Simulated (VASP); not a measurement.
MgO2, 12 atoms in the cell. It takes space group Pa-3 (No. 205, cubic). Conventional cell: a = 4.829 Å, b = 4.829 Å, c = 4.829 Å, α = 90.00°, β = 90.00°, γ = 90.00°. Mg (site symmetry -3) has 6 O at 2.07 Å as nearest neighbours. Around O (site symmetry 3) lie 1 O at 1.50 Å. The cell is a database's computed one.

- Program: VASP 6.6.1
- Task: relaxation of cell and atoms
- Functional: optPBE-vdW
- Potentials or basis: VASP PAW PBE potentials, release 64 (Mg, O)
- Cutoff: 600 eV
- k mesh: 6 × 6 × 6
- Occupations: fermi-dirac, width 0.05 eV
- Spin: no spin polarisation
- Further INCAR settings: ALGO = Fast; EDIFF = 1e-06; IBRION = 2; EDIFFG = -0.02; NSW = 40; ISIF = 3

Potentials or basis: VASP PAW PBE potentials, release 64 (Mg, O).

Run with:

```sh
$ cat potpaw_PBE.64/Mg/POTCAR potpaw_PBE.64/O/POTCAR > POTCAR
$ mpirun -np 1 vasp_std > vasp.out
```

Hardware: 1 thread of Intel(R) Xeon(R) 6975P-C (Granite Rapids), with other jobs on the host.

Question: How long does it take, and how much memory?

Answer: Run time: 7.3 min on 1 thread of Intel(R) Xeon(R) 6975P-C (Granite Rapids), with other jobs on the host, peak memory 0.64 GiB. Counts: scf iterations 53, k points 24, ion steps 5.
